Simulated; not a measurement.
Runs of the program on ZnNi. Symmetry: Pm-3m, No. 221, cubic system. The conventional cell has a = 2.908 Å, b = 2.908 Å, c = 2.908 Å, α = 90.00°, β = 90.00°, γ = 90.00°. Around Zn (site symmetry m-3m) lie 8 Ni at 2.52 Å. Around Ni (site symmetry m-3m) lie 8 Zn at 2.52 Å.

```csv
cell,target pressure (GPa),gap on the mesh (eV),pressure (GPa),moment (μB)
relaxed to 10 GPa,10,none,10.0,0.19
relaxed,0,none,0.0,(a)
relaxed to 2 GPa,2,none,2.0,0.19
relaxed to 30 GPa,30,none,30.0,0.18
relaxed to 5 GPa,5,none,5.0,0.19
```

Alike in all rows: task relaxation of cell and atoms; level r2SCAN; potentials or basis built-in PAW; spin collinear, ferromagnetic start; k mesh 9 × 9 × 9; cutoff (eV) 500; smearing fermi-dirac 0.05 eV.

Task: Estimate the missing entries.

Result: (a) 0.20.

Caveats: the magnetic or orbital state may not be the lowest; the plane-wave basis is chosen anew once the cell has moved, so the energies of steps on either side of that aren't comparable; the PAW data sets come from PBE, with cores solved anew for the run's functional, which leaves a small shift of forces and pressure.

A gap of «none» marks a metal or a gap under the smearing width.

Runs at the PBE level aren't shown here.

Cost: 5 timed runs behind this (r2SCAN cell relaxation; inputs of 2 atoms) took 30 to 32 s of wall time each (median 31 s), on 2 threads of Arm Neoverse V2. Launch command: `dft run input.yaml --threads 2 --pin off --max-ram 5632MiB --backend cpu --events-out ev --progress --plain --runs-dir out`. The hosts were shared, so the times are rough. The program was a development build.
